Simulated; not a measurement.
TiSe2:

```
Se Ti
1.0
     3.53600    0.00000    0.00000
    -1.76800    3.06227    0.00000
     0.00000    0.00000    6.00400
Se Ti
2 1
Direct
  0.66667 0.33333 0.74480
  0.33333 0.66667 0.25520
  0.00000 0.00000 0.00000
```

| Item | Value |
| --- | --- |
| Program | unnamed code |
| Task | relaxation of cell and atoms |
| Functional | RPBE |
| Dispersion | D3(BJ) |
| Potentials or basis | built-in PAW |
| Cutoff | 420 eV (not typed: the program's choice for these potentials) |
| k mesh | 9 × 9 × 5 |
| Occupations | fermi-dirac, width 0.05 eV |
| Spin | no spin polarisation |

At the start: volume 21.67 Å³/atom.

Problem. How do energy, volume and symmetry change on relaxing?

Solution. It ends after 6 steps and the volume is 15.69 Å³/atom (-27.6 %); space group P-3m1 (No. 164, to 0.05 Å).

Step by step:
```tsv
step	energy change (eV)	largest force (eV/Å)	volume (Å³)
1	0.0000	0.3348	65.01
2	-0.5684	0.5248	57.37
3	-1.0179	0.0257	49.47
4	-1.0555	0.0989	47.43
5	-1.0576	0.0064	47.07
6	-1.0545	0.0068	47.07
```

Final structure:
```
Se Ti
1.0
     3.15127    0.00000    0.00000
    -1.57563    2.72908    0.00000
     0.00000    0.00000    5.47288
Se Ti
2 1
Cartesian
  1.5756 0.9097 3.8518
  0.0000 1.8194 1.6211
  0.0000 0.0000 0.0000
```

Caveat: the volume moved by over 15 %; the plane-wave basis is chosen anew once the cell has moved, so the energies of steps on either side of that aren't comparable; the volume moved by -28 % from the deposited cell, more than functionals usually miss; the PAW data sets come from PBE, with cores solved anew for the run's functional, which leaves a small shift of forces and pressure.

Cost: the RPBE+D3(BJ) cell relaxation behind this (3 atoms in its input) took 29 s of wall time on 2 threads of Intel Xeon at 2.5 GHz (Skylake/Cascade Lake), with a peak memory of 0.44 GiB. Launch command: `dft run input.yaml --threads 2 --pin off --max-ram 5632MiB --backend cpu --events-out ev --progress --plain --runs-dir out`. The host was shared with other jobs. The program was a development build.
